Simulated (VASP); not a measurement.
The system is Nd2Si3.

```xyz
5
Lattice="4.0600 0.0000 0.0000 -2.0300 3.5161 0.0000 0.0000 0.0000 8.2526" Properties=species:S:1:pos:R:3 pbc="T T T"
Nd    0.0000    0.0000    6.2186
Nd    0.0000    0.0000    2.0340
Si    2.0300    1.1720    4.1263
Si    2.0300    1.1720    0.0000
Si    0.0000    2.3440    4.1263
```

The cell comes from a database or a generator and needn't be the stable form of this composition.

```yaml
Program: VASP 6.6.1
Task: relaxation of cell and atoms
Functional: PBE
Dispersion: rVV10
Potentials_or_basis: VASP PAW PBE potentials, release 64 (Nd_3, Si), 4f in core
Cutoff: 600 eV
k_mesh: 5 × 5 × 3
Occupations: gaussian, width 0.05 eV
Spin: collinear spin, antiferromagnetic start, spin-orbit coupling
Starting_moments: "[[3.0, 0.0, 0.0], [-3.0, -0.0, -0.0], [0.0, 0.0, 0.0], [0.0, 0.0, 0.0], [0.0, 0.0, 0.0]] μB"
Hubbard_terms: Nd f U = 8 eV
```

At the start: pressure -0.3 GPa; volume 23.56 Å³/atom.

Task: Where does the relaxation end?

Result: Over 6 steps the energy falls by 2.4 meV/atom and the volume is 23.46 Å³/atom (-0.4 %); space group P-6m2 (No. 187, to 0.05 Å); moment 0.00 μB per cell.

The path:
```
step  energy change (eV)  largest force (eV/Å)  pressure (GPa)  volume (Å³)
   1              0.0000                0.2654           -0.32       117.81
   2             -0.0076                0.1708            0.19       117.01
   3             -0.0090                0.1131            0.50       116.54
   4             -0.0116                0.0344           -0.18       117.53
   5             -0.0116                0.0398           -0.13       117.45
   6             -0.0119                0.0090           -0.02       117.30
```

Final structure:
```
Nd Si
1.0
     4.06978    0.00000    0.00000
    -2.03489    3.52453    0.00000
     0.00000    0.00000    8.17727
Nd Si
2 3
Direct
  0.00000 0.00000 0.75797
  0.00000 0.00000 0.24203
  0.66667 0.33333 0.50000
  0.66667 0.33333 0.00000
  0.33333 0.66667 0.50000
```

Caveat: the magnetic or orbital state may not be the lowest; U is put on an f shell that these potentials keep in the core, so it has next to no effect.

Run time: the VASP run behind this (5 atoms in its input) took 67 min of wall time on one MPI rank of Intel Xeon Platinum 8488C (Sapphire Rapids). Launch command: `mpirun -np 1 vasp_ncl > vasp.out`. The host was shared, so the time is rough.
